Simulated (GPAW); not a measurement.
Runs of GPAW 26.7.0 on ZrS2. The structure is trigonal, space group P-3m1 (No. 164). The conventional cell has a = 3.691 Å, b = 3.691 Å, c = 6.041 Å, α = 90.00°, β = 90.00°, γ = 120.00°. Zr (site symmetry -3m) has 6 S at 2.57 Å as nearest neighbours. S (site symmetry 3m) is surrounded by 3 Zr at 2.57 Å. The cell is a database's computed one.

```tsv
task	level	potentials or basis	spin	cell	k mesh	band path	band points	spin axis theta (degrees)	spin axis phi (degrees)	soc after scf	gap on the mesh (eV)	pressure (GPa)	largest force (eV/Å)
band structure	PBEsol	PAW data sets generated in the run's folder for this functional, pw	SOC, no magnetisation	as given	6 × 6 × 4	GMKGALHA,LM,KH	80	0	0	second variation	0.98	-2.7	(a)
relaxation of cell and atoms	BLYP+D3(BJ)	PAW data sets generated in the run's folder for this functional, pw	off	relaxed to 5 GPa	8 × 8 × 5	-	-	-	-	-	0.25	4.9	0.01
relaxation of cell and atoms	RPBE	the program's PAW data sets (release 1.2.1) made for this functional, pw	off	relaxed to 2 GPa	8 × 8 × 5	-	-	-	-	-	1.12	2.0	0.01
relaxation of cell and atoms	BLYP+D4	PAW data sets generated in the run's folder for this functional, pw	off	relaxed to 20 GPa	8 × 8 × 5	-	-	-	-	-	none	20.0	-
band structure	revPBE	the program's PAW data sets (release 1.2.1) made for this functional, pw	off	as given	8 × 8 × 5	GMKGALHA,LM,KH	80	-	-	-	(b)	1.8	(c)
band structure	RPBE	the program's PAW data sets (release 1.2.1) made for this functional, pw	off	as given	8 × 8 × 5	GMKGALHA,LM,KH	80	-	-	-	1.11	2.4	0.11
```

Alike in all rows: cutoff (eV) 600; smearing fermi-dirac 0.05 eV.

**Question.** Estimate the missing entries.

**Answer.** (a) 0.18; (b) 1.09; (c) 0.08.

Caveats: this functional lacks dispersion, which binds the layers, so the pressure and a relaxed spacing across them are unreliable (some runs); the real-space grid changes only in steps as the cell moves (some runs); an odd mesh through Γ misses points on the zone boundary, where band edges often lie (some runs); spin-orbit coupling was added after a scalar SCF, so levels and gaps hold it while energy, forces, pressure and moments don't (some runs); this program's spin-orbit splittings come out too wide for heavy elements (some runs).

A k mesh can miss the band edges, and rows without SOC leave out spin-orbit coupling on Zr.

A gap of «none» marks a metal or a gap under the smearing width.

Runs at the PBE level aren't shown here.

Wall-clock times with 3 atoms in the input: PBEsol band structure, 97 s; revPBE band structure, 1.8 min; RPBE band structure, 1.8 min; RPBE cell relaxation, 7.4 min; BLYP+D4 cell relaxation, 10 min; BLYP+D3(BJ) cell relaxation, 16 min. They ran on one thread of Arm Neoverse V1. The times give a sense of scale, and aren't a controlled comparison. The hosts were shared with other jobs, which can slow a run.
